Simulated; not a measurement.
GeSe2 from a database structure: a single-point calculation in a plane-wave code (LDA). The cell was relaxed beforehand with r2SCAN.

```yaml
crystal:
  lattice:
    - [-2.9790478154, 2.9790478154, 4.7701182748]
    - [2.9790478154, -2.9790478154, 4.7701182748]
    - [2.9790478154, 2.9790478154, -4.7701182748]
  atoms:
    - { symbol: Ge, position: [0.75, 0.25, 0.5] }
    - { symbol: Ge, position: [0.0, 0.0, 0.0] }
    - { symbol: Se, position: [0.6386408868, 0.625, 0.5136408868] }
    - { symbol: Se, position: [0.375, 0.8886408868, 0.0136408868] }
    - { symbol: Se, position: [0.875, 0.3613591132, 0.9863591132] }
    - { symbol: Se, position: [0.1113591132, 0.125, 0.4863591132] }
kpoints:
  mp_grid: { grid: [6, 6, 6] }
  band_path:
    path:
      - [0.0, 0.0, 0.0]
      - [0.0, 0.0, 0.5]
      - [0.25, 0.25, 0.25]
      - [0.0, 0.5, 0.0]
      - [0.5, 0.5, -0.5]
      - [0.3475071946, 0.6524928054, -0.3475071946]
      - [-0.3475071946, 0.3475071946, 0.3475071946]
      - [-0.1950143893, 0.1950143893, 0.5]
      - [0.5, 0.5, -0.1950143893]
      - [0.463542, 0.463542, -0.463542]
    npoints: 1
hamiltonian:
  xc: lda
scf:
  occupations: { method: fixed }
  n_extra_bands: 5
output:
  forces: true
  stress: true
  eigenvalues: true
  write_density: true
  write_potential: true
  elf: true
  volumetric_format: npy
```

The output follows, shortened, with numbered blanks.
```
scf.n_extra_bands = 5 over 46 filled bands (N_el = 92.0): the run solves 51 bands
Pseudopotential: Ge, paw, valence charge 14, recommended cutoff 420 eV (normal)
Pseudopotential: Se, paw, valence charge 16, recommended cutoff 420 eV (normal)
Functional definition: SPW92
Crystal: 6 atoms, lattice volume = 169.334 Å³
Basis set: ecut = 420 eV, 3315 PW (Γ)
[1]
NSCF: frozen V_eff on 10 k-points
Free energy (F): -29965.550748 eV
[2]
--- Forces (eV/Å), atoms counted from 1 ---
[3]
--- Stress (GPa, compression-positive) ---
[4]
--- Band table (eV; the first three rows and the last of 30) ---
[5]
```

The rows of the band table are 0: (0, 0, 0) = Γ, 1: (0, 0, 1/6), 2: (0, 0, 1/3), 29: (-1/2, -1/2, -1/2) = M.

Problem. What stood in the gaps? They hold the forces, the stress, the Fermi energy and the band table, the symmetry found.

Solution.
```
[1]
Symmetry: 8 space group operations
Space group: I-42d (ITA 122)
[2]
Fermi energy:    5.202259 eV
[3]
  atom   1  Ge      0.00000      0.00000      0.00000
  atom   2  Ge      0.00000      0.00000      0.00000
  atom   3  Se      0.00000      0.00841      0.00000
  atom   4  Se      0.00841      0.00000      0.00000
  atom   5  Se    -0.00841      0.00000      0.00000
  atom   6  Se      0.00000    -0.00841      0.00000
[4]
       -1.705771       0.000000       0.000000
        0.000000      -1.705771       0.000000
        0.000000       0.000000      -1.812636
  P = ⅓ Tr σ = -1.7414 GPa (-17.414 kbar)
[5]
  k-point 0: bands = […, 3.3739, 3.3739, 3.4071, 4.8224, 4.8224, 5.2023, 6.8215, 7.5712, 7.7332, 9.5934, …]
  k-point 1: bands = […, 3.3971, 3.4285, 3.6262, 4.2783, 4.7346, 4.9015, 7.3420, 7.6527, 8.2575, 9.3723, …]
  k-point 2: bands = […, 2.9564, 3.4984, 4.0934, 4.3082, 4.5950, 4.7230, 7.3412, 7.4590, 8.7113, 9.3824, …]
  k-point 29: bands = […, 3.0705, 3.0705, 3.2408, 3.2408, 4.7633, 4.7633, 6.7467, 6.7467, 8.0606, 8.0606, …]
```
Only the leading digits can be foreseen; the rest is this run's record.

LDA gives an indirect gap of 1.53 eV, from Γ to Γ–M (0.93 of the way from Γ); the least direct gap is 1.62 eV at Γ. At this geometry LDA finds -1.74 GPa, compression counted positive: its own equilibrium volume is smaller.

Run as `dft run input.yaml --threads 4 --pin off --max-ram 5529MiB --backend cpu --events-out ev --progress --plain --runs-dir out`. It took 16 s on 4 threads of Arm Neoverse N1 (shared host), load about 0.8 per core; peak host memory 0.59 GiB.

Spin-unpolarised throughout; all numbers are computed.

The runs are scalar-relativistic, without spin-orbit coupling.
